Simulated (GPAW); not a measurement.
# CdTe (P6_3mc) in GPAW: settings compared

One crystal, CdTe, is run at these levels: PBEsol, LDA; tasks: band structure.

Everything below comes from runs of GPAW 26.7.0. Logs are shortened: lines on timing, memory, paths and dates and some standing lists are left out, and cuts for length are marked. The log counts tension as positive stress, the text compression.

### Step 1. The structure

It takes space group P6_3mc (No. 186, hexagonal). The conventional cell has a = 4.633 Å, b = 4.633 Å, c = 7.602 Å, α = 90.00°, β = 90.00°, γ = 120.00°. Te (site symmetry 3m) has 4 Cd at 2.84 to 2.85 Å as nearest neighbours. Cd (site symmetry 3m) is surrounded by 4 Te at 2.84 to 2.85 Å.

Measurements of this composition are mostly on another form, of space group No. 216.

### Step 2. Band structure, PBEsol

run.py

```python
from ase import Atoms
from ase.dft.bandgap import bandgap
from ase.io import write
from ase.units import GPa
from gpaw import GPAW, PW, setup_paths

setup_paths.insert(0, '.')

atoms = Atoms(['Te', 'Te', 'Cd', 'Cd'],
              cell=[[4.6332671542, 0.0, 0.0],
                    [-2.3166335771, 4.012527058, 0.0],
                    [0.0, 0.0, 7.60243218]],
              scaled_positions=[[0.6666666667, 0.3333333333, 0.87463544],
                                [0.3333333333, 0.6666666667, 0.37463544],
                                [0.6666666667, 0.3333333333, 0.50036456],
                                [0.3333333333, 0.6666666667, 0.00036456]],
              pbc=True)

calc = GPAW(mode=PW(600),
            xc='PBEsol',
            kpts={'size': (6, 6, 3), 'gamma': True},
            occupations={'name': 'fermi-dirac', 'width': 0.05},
            nbands=31,
            convergence={'density': 1e-05, 'energy': 1e-05},
            maxiter=150,
            txt='gpaw.txt')
atoms.calc = calc
energy = atoms.get_potential_energy()
forces = atoms.get_forces()
stress = atoms.get_stress()
calc.write('gs.gpw')
write('result.traj', atoms)
print(f'Energy: {energy:.6f} eV')
print('Forces (eV/A):')
print(forces.round(4))
print('Stress (GPa):', (stress / GPa).round(3))
print('Fermi level:', round(calc.get_fermi_level(), 4), 'eV')
print(f'Gap: {bandgap(calc)[0]:.4f} eV, direct: {bandgap(calc, direct=True)[0]:.4f} eV')

path = atoms.cell.bandpath('GMKGALHA,LM,KH', npoints=60, eps=1e-4)
bs_calc = calc.fixed_density(kpts=path, symmetry='off', nbands=55,
                             convergence={'bands': 'CBM+6.0', 'eigenstates': 1e-6}, txt='bands.txt')
bs = bs_calc.band_structure()
bs.write('bs.json')
print(f'Gap on the path: {bandgap(bs_calc)[0]:.4f} eV')
```

Potentials or basis: PAW data sets generated in the run's folder for this functional, pw.

The run is started by

```sh
$ gpaw-setup -f PBEsol Cd Te
$ OMP_NUM_THREADS=1 python run.py
```

gpaw.txt:

```text
__  _  _
 | _ |_)|_||  |
 |__||  | ||/\| - 26.7.0

Input parameters:
  mode=PW(ecut=600.0),
  convergence={'density': 1e-05, 'energy': 1e-05},
  kpts=MonkhorstPack(size=(6, 6, 3), gamma=True),
  maxiter=150,
  nbands=31,
  occupations=Occupations(name='fermi-dirac', width=0.05),
  xc=XC(name='PBEsol')

Diagonalizing LCAO Hamiltonian
Converting LCAO to pw mode

             Te

        Te   Cd

        Cd

Atoms  # Å, Bohr magnetons
|   | symbol |         x |        y |        z |    initial magnetic moments |
|---|--------|-----------|----------|----------|-----------------------------|
| 0 |     Te |  2.316634 | 1.337509 | 6.649357 | ( 0.0000,  0.0000,  0.0000) |
| 1 |     Te | -0.000000 | 2.675018 | 2.848141 | ( 0.0000,  0.0000,  0.0000) |
| 2 |     Cd |  2.316634 | 1.337509 | 3.803988 | ( 0.0000,  0.0000,  0.0000) |
| 3 |     Cd | -0.000000 | 2.675018 | 0.002772 | ( 0.0000,  0.0000,  0.0000) |

Unit cell  # Å
| periodic |         x |        y |        z |  lengths |     angles |
|----------|-----------|----------|----------|----------|------------|
|      yes |  4.633267 | 0.000000 | 0.000000 | 4.633267 |  90.000000 |
|      yes | -2.316634 | 4.012527 | 0.000000 | 4.633267 |  90.000000 |
|      yes |  0.000000 | 0.000000 | 7.602432 | 7.602432 | 120.000000 |

Number of symmetries: 6
Symmetry operations  # r_c * U_cc + t_c -> r_c
|   | kind |            matrix            |
|---|------|------------------------------|
| 0 |  σ   |  1, 1, 0,  0,-1, 0,  0, 0, 1 |
| 1 |  E   |  1, 0, 0,  0, 1, 0,  0, 0, 1 |
| 2 |  C3  |  0, 1, 0, -1,-1, 0,  0, 0, 1 |
| 3 |  σ   |  0,-1, 0, -1, 0, 0,  0, 0, 1 |
| 4 |  σ   | -1, 0, 0,  1, 1, 0,  0, 0, 1 |
| 5 |  C3  | -1,-1, 0,  1, 0, 0,  0, 0, 1 |

BZ-sampling:
  Number of BZ points: 108
  Number of IBZ points: 17

  Monkhorst-Pack size: [6, 6, 3]
  Monkhorst-Pack shift: [0.08333333333333333, 0.08333333333333333, 0.0]

K-points  # in reciprocal-cell coordinates
|     |                                coordinates |     weight |
|-----|--------------------------------------------|------------|
|   0 | (  0.00000000,   0.00000000,   0.00000000) | 0.00925926 |
|   1 | (  0.00000000,   0.00000000,   0.33333333) | 0.01851852 |
|   2 | (  0.16666667,   0.00000000,  -0.33333333) | 0.05555556 |
|   3 | (  0.16666667,   0.00000000,   0.00000000) | 0.05555556 |
|   4 | (  0.16666667,   0.00000000,   0.33333333) | 0.05555556 |
|   5 | (  0.33333333,  -0.16666667,   0.00000000) | 0.05555556 |
|   6 | (  0.33333333,  -0.16666667,   0.33333333) | 0.11111111 |
|   7 | (  0.33333333,   0.00000000,  -0.33333333) | 0.05555556 |
|   8 | (  0.33333333,   0.00000000,   0.00000000) | 0.05555556 |
|   9 | (  0.33333333,   0.00000000,   0.33333333) | 0.05555556 |
| ... |                                            |            |
|  16 | (  0.50000000,   0.50000000,   0.33333333) | 0.05555556 |

Plane wave coefficients: 4740
Cutoff: 600.0 eV

Spin-components: 1 (collinear spins)
Bands:           31
Projectors:      22
Spin-degeneracy: 2
Datatype:        complex128

Parallelization:
  kpt:    1
  domain: 1
  band:   1

Density:
  Valence electrons: 36.0
  Components: 1
  Grid points: [27 27 45]
  Charge: 0.0  # |e|

Potential:
  Grid points: [27 27 45]

species:
  Te:
    name:    Tellurium
    Z:       52.0
    valence: 6
    core:    46
    charge:  0.0  # [|e|]
    compensation charges:
      type: gauss
      rc: 0.36  # [Å]
      lmax: 2
    cutoffs:
      filter: 2.09  # [Å]
      core: 3.17  # [Å]
    projectors
    | kind |    occ | energy [eV] | rcut [Å] |
    |------|--------|-------------|----------|
    |   5s |  2.000 |     -15.132 |    1.180 |
    |   5p |  4.000 |      -5.970 |    1.196 |
    |    s |        |      12.080 |    1.180 |
    |    p |        |      21.241 |    1.196 |
    |    d |        |       0.000 |    1.238 |

    Using partial waves for Te as LCAO basis

  Cd:
    name:    Cadmium
    Z:       48.0
    valence: 12
    core:    36
    charge:  0.0  # [|e|]
    compensation charges:
      type: gauss
      rc: 0.38  # [Å]
      lmax: 2
    cutoffs:
      filter: 2.12  # [Å]
      core: 2.62  # [Å]
    projectors
    | kind |    occ | energy [eV] | rcut [Å] |
    |------|--------|-------------|----------|
    |   5s |  2.000 |      -5.696 |    1.191 |
    |   5p |  0.000 |      -1.145 |    1.228 |
    |   4d | 10.000 |     -11.735 |    1.164 |
    |    s |        |      21.516 |    1.191 |
    |    p |        |      26.066 |    1.228 |
    |    d |        |      15.476 |    1.164 |

    Using partial waves for Cd as LCAO basis

Reference energy: -673628.437856  # eV

eigensolver:
  PPCG
  Converge bands: occupied
  niter=2

density mixing:
  MSR1-Mixer
  Pratt-step length: 0.05
  Maximum mixing coefficient: 0.75
  Old densities: 10
  SVD Regularization: 0.005
  Good broyden scale: 1.0
  Trust region scale: 1.0
  Backstep threshold: 4.0
  History deletion threshold: 6.0
  Fourier metric: weight=20.0, sigma=0.015

occupation numbers:
  Fermi-Dirac:
    width: 0.0500  # eV

poisson solver:
  ecut: 4800.0  # eV

xc functional:
  name: PBEsol with 2 nearest neighbor stencil

convergence criteria:
- Maximum integral of absolute [dens]ity change: 1e-05 electrons / valence electron
- Maximum [total energy] change in last 3 cyles: 1e-05 eV / valence electron
- Maximum integral of absolute [eigenst]ate change: 4e-08 eV^2 / valence electron
maximum number of iterations: 150

SCF iterations
|iter     | |      energy | eigst |  dens |
|---------|-|-------------|-------|-------|
|iter:   1| |  -11.932299 | -0.39 |       |
|iter:   2| |  -11.841529 | -2.32 | -1.27 |
|iter:   3| |  -11.486001 | -1.62 | -1.31 |
|iter:   4| |  -11.480249 | -3.34 | -1.79 |
|iter:   5| |  -11.478726 | -3.71 | -2.28 |
|iter:   6| |  -11.478775 | -5.39 | -2.98 |
|iter:   7| |  -11.478782c| -6.56 | -3.51 |
|iter:   8| |  -11.478782c| -7.60c| -4.46 |
|iter:   9| |  -11.478782c| -8.14c| -5.08c|

Converged in 9 steps
Energy contributions relative to reference atoms: (reference = -673628.437856)

Energy contributions:
  Kinetic:          27.170269
  Coulomb:         -25.635781
  Zero:              0.484064
  External:          0.000000
  Xc:              -13.497305
  Entropy:          -0.000059
  Spinorbit:         0.000000
  ----------------------------
  Free energy:     -11.478812
  Extrapolated:    -11.478782

dipole moment: (-0.000077, -0.000133, -19.905802)  # |e|*Ang

Fermi level: 3.545
Eigenvalues  # (at kpt = [0.000, 0.000, 0.000])
| band index |      eig [eV] | occ [0-2] |
|------------|---------------|-----------|
|          0 |        -7.783 |     2.000 |
|        ... |               |           |
|         10 |        -4.622 |     2.000 |
|         11 |        -4.320 |     2.000 |
|         12 |        -1.057 |     2.000 |
|         13 |         2.474 |     2.000 |
|         14 |         2.474 |     2.000 |
|         15 |         3.158 |     1.999 |
[... 8 lines left out ...]
|         24 |         8.884 |     0.000 |
|         25 |        10.392 |     0.000 |
|        ... |               |           |
|         30 |        12.180 |     0.000 |

Gap: 0.585 eV
Transition (v -> c):
  (s=0, k=0, n=17, [0.00, 0.00, 0.00]) -> (s=0, k=0, n=18, [0.00, 0.00, 0.00])
No difference between direct/indirect transitions

Forces  # eV/Ang
|        x |       y |        z |
|----------|---------|----------|
|  0.00000 | 0.00000 |  0.00467 |  # Te   0
| -0.00000 | 0.00000 |  0.00569 |  # Te   1
|  0.00000 | 0.00000 | -0.00491 |  # Cd   2
| -0.00000 | 0.00000 | -0.00553 |  # Cd   3

Stress tensor  # eV/Ang^3
|         x |         y |         z |
|-----------|-----------|-----------|
|  0.009841 | -0.000000 |  0.000000 |
| -0.000000 |  0.009841 | -0.000000 |
|  0.000000 | -0.000000 |  0.010099 |

# Writing to gs.gpw (mode='')
```

stdout:

```text
Energy: -11.478782 eV
Forces (eV/A):
[[ 0.      0.      0.0047]
 [-0.      0.      0.0057]
 [ 0.      0.     -0.0049]
 [-0.      0.     -0.0055]]
Stress (GPa): [ 1.577  1.577  1.618 -0.     0.    -0.   ]
Fermi level: 3.5454 eV
Gap: 0.5851 eV, direct: 0.5851 eV
Gap on the path: 0.5851 eV
```

bands.txt:

```text
Diagonalizing LCAO Hamiltonian
Converting LCAO to pw mode
convergence criteria:
- Maximum integral of absolute [eigenst]ate change: 1e-06 eV^2 / valence electron
maximum number of iterations: 150

SCF iterations
|iter     | |      energy | eigst |  dens |
|---------|-|-------------|-------|-------|
|iter:   1| |             | +1.04 |       |
[... 66 lines left out ...]
         [0.5       , 0.        , 0.125     ],
         [0.5       , 0.        , 0.        ],
         [0.33333333, 0.33333333, 0.        ],
         [0.33333333, 0.33333333, 0.1       ],
         [0.33333333, 0.33333333, 0.2       ],
         [0.33333333, 0.33333333, 0.3       ],
         [0.33333333, 0.33333333, 0.4       ],
         [0.33333333, 0.33333333, 0.5       ]])),
  maxiter=150,
  nbands=55,
  occupations=Occupations(name='fermi-dirac', width=0.05),
  symmetry=Symmetry(point_group=False, time_reversal=False),
  xc=XC(name='PBEsol')
```

Run time: 7.2 min. Hardware: 1 thread of Intel Xeon at 2.50GHz (Skylake/Cascade Lake), shared host; peak memory 0.59 GiB.

What came out:

```yaml
Free_energy: -11.4788 eV
Pressure: -1.6 GPa
Largest_force: 0.006 eV/Å
Band_gap_on_the_k_mesh: 0.59 eV, direct
Band_gap_along_the_path: 0.58 eV, direct
```

Forces in eV/Å, atoms in the order of the input:
```
Te   0.000  0.000  0.005
Te   0.000  0.000  0.006
Cd   0.000  0.000 -0.005
Cd   0.000  0.000 -0.006
```

Levels at the corners of the path, in eV from the valence-band top:
```tsv
point	band 15	band 16	band 17	band 18	band 19	band 20	band 21	band 22
Γ	-0.76	-0.07	0.00	0.00	0.58	1.53	4.50	4.50
M	-2.59	-1.77	-1.36	-0.75	2.40	2.55	4.04	5.14
K	-2.89	-1.87	-1.87	-1.68	3.33	4.00	4.00	6.28
Γ	-0.76	-0.07	0.00	0.00	0.58	1.53	4.50	4.50
A	-0.40	-0.40	-0.40	-0.40	1.90	1.90	4.95	4.95
L	-1.37	-1.37	-1.31	-1.31	2.17	2.17	3.77	3.77
H	-2.36	-2.36	-1.12	-1.12	2.80	2.80	4.96	4.96
A	-0.40	-0.40	-0.40	-0.40	1.90	1.90	4.95	4.95
L	-1.37	-1.37	-1.31	-1.31	2.17	2.17	3.77	3.77
M	-2.59	-1.77	-1.36	-0.75	2.40	2.55	4.04	5.14
K	-2.89	-1.87	-1.87	-1.68	3.33	4.00	4.00	6.28
H	-2.36	-2.36	-1.12	-1.12	2.80	2.80	4.96	4.96
```

Caveat: spin-orbit coupling is left out, which moves the levels of the heavy elements. A hybrid or GW would open this gap; PBEsol tends to underestimate it.

### Step 3. Band structure, LDA

run.py: that of step 2 with these lines changed.

```diff
@@ -4,5 +4,3 @@
 from ase.units import GPa
-from gpaw import GPAW, PW, setup_paths
-
-setup_paths.insert(0, '.')
+from gpaw import GPAW, PW
 
@@ -19,3 +17,3 @@
 calc = GPAW(mode=PW(600),
-            xc='PBEsol',
+            xc='LDA',
             kpts={'size': (6, 6, 3), 'gamma': True},
```

Potentials or basis: the program's PAW data sets (release 1.2.1) made for this functional, pw.

The run is started by

```sh
$ OMP_NUM_THREADS=1 python run.py
```

Wall time 6.9 min (1 thread of Intel Xeon at 2.50GHz (Skylake/Cascade Lake), shared host); peak memory 0.59 GiB.

It converged, with:

```yaml
Free_energy: -12.5538 eV
Pressure: -3.1 GPa
Largest_force: 0.009 eV/Å
Band_gap_on_the_k_mesh: 0.44 eV, direct
Band_gap_along_the_path: 0.44 eV, direct
```

Forces in eV/Å, atoms in the order of the input:
```
Te   0.000  0.000  0.008
Te   0.000  0.000  0.009
Cd   0.000  0.000 -0.008
Cd   0.000  0.000 -0.009
```

Levels at the corners of the path, in eV from the valence-band top:
```tsv
point	band 16	band 17	band 18	band 19	band 20	band 21
Γ	-0.07	0.00	0.00	0.44	1.44	4.46
M	-1.78	-1.37	-0.75	2.34	2.47	4.00
K	-1.87	-1.87	-1.69	3.29	3.92	3.92
Γ	-0.07	0.00	0.00	0.44	1.44	4.46
A	-0.41	-0.41	-0.41	1.80	1.80	4.92
L	-1.38	-1.32	-1.32	2.09	2.09	3.74
H	-2.37	-1.12	-1.12	2.73	2.73	4.91
A	-0.41	-0.41	-0.41	1.80	1.80	4.92
L	-1.38	-1.32	-1.32	2.09	2.09	3.74
M	-1.78	-1.37	-0.75	2.34	2.47	4.00
K	-1.87	-1.87	-1.69	3.29	3.92	3.92
H	-2.37	-1.12	-1.12	2.73	2.73	4.91
```

Caveat: spin-orbit coupling is left out, which moves the levels of the heavy elements.

### Step 4. The reference run

An earlier run on the cell as given: functional PBEsol; potentials or basis PAW data sets generated in the run's folder for this functional; cutoff 600 eV; basis pw; k mesh 7 × 7 × 4; occupations fermi-dirac, width 0.05 eV; no spin polarisation.

* Pressure: -1.6 GPa
* Largest force: 0.007 eV/Å
* Band gap on the k mesh: 0.59 eV, direct

### Step 5. Summary

```csv
task,level,potentials or basis,k mesh,band path,band points,gap on the mesh (eV),pressure (GPa),largest force (eV/Å)
band structure,PBEsol,"PAW data sets generated in the run's folder for this functional, pw",6 × 6 × 3,"GMKGALHA,LM,KH",60,0.59,-1.6,0.01
band structure,LDA,"the program's PAW data sets (release 1.2.1) made for this functional, pw",6 × 6 × 3,"GMKGALHA,LM,KH",60,0.44,-3.1,0.01
single point,PBEsol,"PAW data sets generated in the run's folder for this functional, pw",7 × 7 × 4,-,-,0.59,-1.6,0.01
```

Alike in all rows: no spin polarisation; cell as given; cutoff (eV) 600; smearing fermi-dirac 0.05 eV.

Caveats: spin-orbit coupling is left out, which moves the levels of the heavy elements.

Total energies depend on the potentials used, so only differences within one code and one set of settings carry meaning.
